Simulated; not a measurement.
# Ta: Hf on the Ta sites

Computed with DFT PBEsol, scalar-relativistic, plane waves, PAW. (420 eV cutoff, 14×14×14 k-mesh, Gaussian smearing of 0.10 eV, no spin polarisation)

The relaxed crystal:

```
CELL_PARAMETERS angstrom
3.27934 0.00000 0.00000
0.00000 3.27934 0.00000
-1.63967 -1.63967 4.92951
ATOMIC_POSITIONS crystal
Ta 0.00000 0.00000 0.00000
Ta 0.33333 0.33333 0.66667
Ta 0.66667 0.66667 0.33333
```

Hf takes some of the 3 Ta sites (atoms counted from 1 in the order above); cell and atoms are relaxed within the symmetry of each ordered start. The mixing energy is per mixed site over the two end members in this structure and cell, which needn't be the stable phases, so a gain doesn't show that the mixture is stable. These are small ordered cells, not random alloys.

Spin–orbit coupling is left out, which can shift energies with elements as heavy as these.

End members: Ta at 17.67 Å³/atom and Hf at 21.27 Å³/atom.

(1) Do Ta and Hf mix with a gain or a cost in energy here?

(2) How well does Vegard's rule hold for the volume?

Results:

(1) With a cost in all cells computed: 29.4 meV/site at x = 0.333 (sites 1), 44.0 meV/site at x = 0.667 (sites 2 3).

(2) The excess over the straight line is +0.32 % at x = 0.333, -0.16 % at x = 0.667.

Cost: 4 runs of about 7.2 core-minutes in all, on Intel Xeon Platinum 8375C (Ice Lake) (shared hosts).